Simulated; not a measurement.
## MgAu: a vibration from a frozen displacement

These are results of an electronic-structure code, DFT r2SCAN, scalar-relativistic, plane waves, PAW, not measurements. The runs took a 500 eV cutoff, a Γ-centred 14×14×14 mesh and Gaussian smearing (0.15 eV). Spin–orbit coupling is left out, which matters for the heavy elements here. No spin polarisation. Energies are free energies at this smearing, counted from the undisturbed cell; pressure is positive in compression.

Zero of the scan (as given, not relaxed at this level; it stands at 1.1 GPa, and it needn't be the usual structure):

```
CELL_PARAMETERS angstrom
3.25900 0.00000 0.00000
0.00000 3.25900 0.00000
0.00000 0.00000 3.25900
ATOMIC_POSITIONS crystal
Mg 0.50000 0.50000 0.50000
Au 0.00000 0.00000 0.00000
```

Every Mg atom is moved by x along the Cartesian unit vector (-0.577, -0.577, -0.577); the cell and all other atoms stay fixed. The cell's volume is 34.61 Å³; the moved atoms weigh 24.305 u together and the others 196.967 u. Some rows repeat others by symmetry and weren't run.

```
  x (Å)  ΔE (meV/cell) total force on the moved atoms along the move (eV/Å) pressure (GPa)
-0.3000         166.44                                                1.2209          4.0795
-0.2625         124.47                                                1.0214          3.3542
-0.2250          89.60                                                0.8414          2.7370
-0.1875          61.15                                                0.6779          2.2227
-0.1500          38.58                                                0.5274          1.8073
-0.1125          21.47                                                0.3869          1.4875
-0.0750           9.47                                                0.2539          1.2607
-0.0375           2.36                                                0.1257          1.1254
 0.0000           0.00                                                0.0000          1.0804
 0.0375           2.36                                               -0.1257          1.1254
 0.0750           9.47                                               -0.2539          1.2607
 0.1125          21.47                                               -0.3869          1.4875
 0.1500          38.58                                               -0.5274          1.8073
 0.1875          61.15                                               -0.6779          2.2227
 0.2250          89.60                                               -0.8414          2.7370
 0.2625         124.47                                               -1.0214          3.3542
 0.3000         166.44                                               -1.2209          4.0795
```

Question: What frequency belongs to this motion?

Answer: The force constant is k = −dF/dx = 3.353 eV/Å², from the parabola through x = -0.0375, 0 and 0.0375. In every cell the moved atoms swing against the rest, so the mass is μ = m₁m₂/(m₁ + m₂) = 21.635 u, and ν̃ = 521.5 cm⁻¹ × √(|k|/μ) = 205 cm⁻¹, at this cell's pressure of 1.1 GPa. To first order in x, and within 1 %, the force on every atom lies along the move and, within each of the two groups, in proportion to the atom's mass, so this is itself a mode at the zone centre of this cell.

Question: How far does the harmonic law reach?

Answer: At x = -0.300 Å, kx²/2 = 150.90 meV against the computed 166.44 meV (+10.3 %): the well stiffens in this direction at large amplitude.

Question: The pressure changes with x². What does that say about the frequency under compression?

Answer: With E = k(V)x²/2, k ∝ V^(−2γ) and x scaling with the cell as V^(1/3), P − P0 = −∂E/∂V = (2γ − 2/3) ΔE/V. At x = 0.0750 Å, V(P − P0) = 34.61 × 0.18030 / 160.2 eV = 38.95 meV and ΔE = 9.47 meV, so γ = 1/3 + V(P − P0)/(2ΔE) = 2.39. This is the Grüneisen parameter of the motion under uniform scaling of the cell: shrinking the cell evenly by 1 % in volume raises the frequency by about 2.39 %.

In a metal these slopes depend on the k mesh and the smearing.

Run times: 9 of the runs behind this (r2SCAN single point; inputs of 2 atoms) needed 8.6 to 26 s of wall time each (median 25 s), on one thread of Arm Neoverse V2. Launch command: `dft run input.yaml --threads 1 --pin off --max-ram 2560MiB --backend cpu --events-out ev --progress --plain --runs-dir out`. The hosts were shared, so the times are rough. The program was a development build.
